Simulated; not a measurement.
Response of Li2Se to small distortions

```
CELL_PARAMETERS angstrom
0.00000 3.00250 3.00250
3.00250 0.00000 3.00250
3.00250 3.00250 0.00000
ATOMIC_POSITIONS crystal
Li 0.25000 0.25000 0.25000
Li 0.75000 0.75000 0.75000
Se 0.00000 0.00000 0.00000
```

Atom numbers follow the list: Li1, Li2, Se3.

The geometry is COD entry 1011373, unchecked; take it as a test cell.

These are results of DFT, LDA, all-electron PAW with datasets made for the crystal, scalar-relativistic, not measurements.

Numerical set-up: a Γ-centred 9×9×9 k mesh, Fermi–Dirac smearing of 0.03 eV, cutoff 160 eV (chosen by the program for this cell), no spin polarisation.

The unchanged cell is at -2.58 GPa.

Semilocal functionals give too small gaps.

x, y and z are the Cartesian axes of the cell as listed; fractional coordinates follow a strain, and an engineering shear is twice the off-diagonal strain component.

Vzz stands for the principal value of largest size of the field-gradient tensor, whatever its axis.

(1) One change gave: energy change under 1 meV/atom; stress change (xx, yy, zz, yz, xz, xy) 0.01, 0.01, 0.01, 0.28, 0.28, 0.28 GPa, compression positive; Vzz in 10²¹ V/m²: Li1 0 → -0.01 (η = 0.00), Se3 0 → -0.89 (η = 0.00); gap on the k mesh 2.89 → 2.87 eV. Which change was it?
A. equal xy, yz and zx engineering shear strains of -1 %
B. equal xy, yz and zx engineering shear strains of +2 %
C. equal xy, yz and zx engineering shear strains of -2 %
D. equal xy, yz and zx engineering shear strains of +1 %

## Answers

(1) A. For equal xy, yz and zx engineering shear strains of -2 %: energy change +2 meV/atom; stress change (xx, yy, zz, yz, xz, xy) 0.05, 0.05, 0.05, 0.58, 0.58, 0.58 GPa, compression positive; change of the force on Li2 (-0.021, -0.021, -0.021) eV/Å; Vzz in 10²¹ V/m²: Li1 0 → -0.01 (η = 0.00), Se3 0 → -1.80 (η = 0.00); gap on the k mesh 2.89 → 2.84 eV. For equal xy, yz and zx engineering shear strains of +1 %: energy change under 1 meV/atom; stress change (xx, yy, zz, yz, xz, xy) 0.01, 0.01, 0.01, -0.27, -0.27, -0.27 GPa, compression positive; Vzz in 10²¹ V/m²: Li1 0 → 0.01 (η = 0.00), Se3 0 → 0.88 (η = 0.00); gap on the k mesh 2.89 → 2.88 eV. For equal xy, yz and zx engineering shear strains of +2 %: energy change +2 meV/atom; stress change (xx, yy, zz, yz, xz, xy) 0.05, 0.05, 0.05, -0.53, -0.53, -0.53 GPa, compression positive; change of the force on Li1 (-0.012, -0.012, -0.012) eV/Å; Vzz in 10²¹ V/m²: Li1 0 → 0.01 (η = 0.00), Se3 0 → 1.74 (η = 0.00); gap on the k mesh 2.89 → 2.86 eV.

Cost: 5 timed runs behind this (inputs of 3 atoms) took 3.3 to 4.7 s of wall time each (median 3.4 s), on one thread of Arm Neoverse V2 or Intel Xeon 6975P-C (Granite Rapids). Launch command: `dft run input.yaml --threads 1 --pin off --max-ram 4096MiB --backend cpu --events-out ev --progress --plain --runs-dir out`. The hosts were shared, and the program was a development build.
